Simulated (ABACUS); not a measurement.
The system is LaAs.

```xyz
2
Lattice="0.0000 3.0755 3.0755 3.0755 0.0000 3.0755 3.0755 3.0755 0.0000" Properties=species:S:1:pos:R:3 pbc="T T T"
La    3.0755    3.0755    3.0755
As    0.0000    0.0000    0.0000
```

| Property | Result |
| --- | --- |
| Program | ABACUS 3.10.1 |
| Task | single point |
| Functional | PBE |
| Potentials or basis | PseudoDojo NC SR 0.4.1 PBE standard |
| Cutoff | 1510 eV |
| Density cutoff | 6041 eV |
| Basis | plane waves |
| k mesh | 8 × 8 × 8 |
| Occupations | fermi-dirac, width 0.05 eV |
| Spin | no spin polarisation |

On this cell: pressure 1.4 GPa; largest force zero by symmetry; band gap on the k mesh none (metal or under the smearing width).

The same run follows on a disturbed copy (atoms moved at random, drawn with an rms of 0.05 Å):

```xyz
2
Lattice="0.0000 3.0755 3.0755 3.0755 0.0000 3.0755 3.0755 3.0755 0.0000" Properties=species:S:1:pos:R:3 pbc="T T T"
La    3.0823    3.0753    3.0294
As    0.0085    0.0486    0.0106
```

What does the disturbed cell give?

The energy (extrapolated to zero smearing) moves by +3.7 meV/atom; pressure 1.5 GPa; largest force 0.208 eV/Å; band gap on the k mesh none (metal or under the smearing width).

Forces on the atoms (eV/Å):
```
La   0.005  0.135  0.158
As  -0.005 -0.135 -0.158
```

Stress tensor (GPa, compression positive):
```
 1.31  0.00  0.00
 0.00  1.50 -0.07
 0.00 -0.07  1.57
```

Timing: of two timed runs behind this (PBE single point; inputs of 2 atoms), the shorter needed 67 s of wall time and the longer 9.4 min, on 4 MPI ranks of Intel Xeon Platinum 8259CL (Skylake/Cascade Lake). Launch command: `OMP_NUM_THREADS=1 mpirun -np 4 abacus > log`. The hosts were shared, so the times are rough.
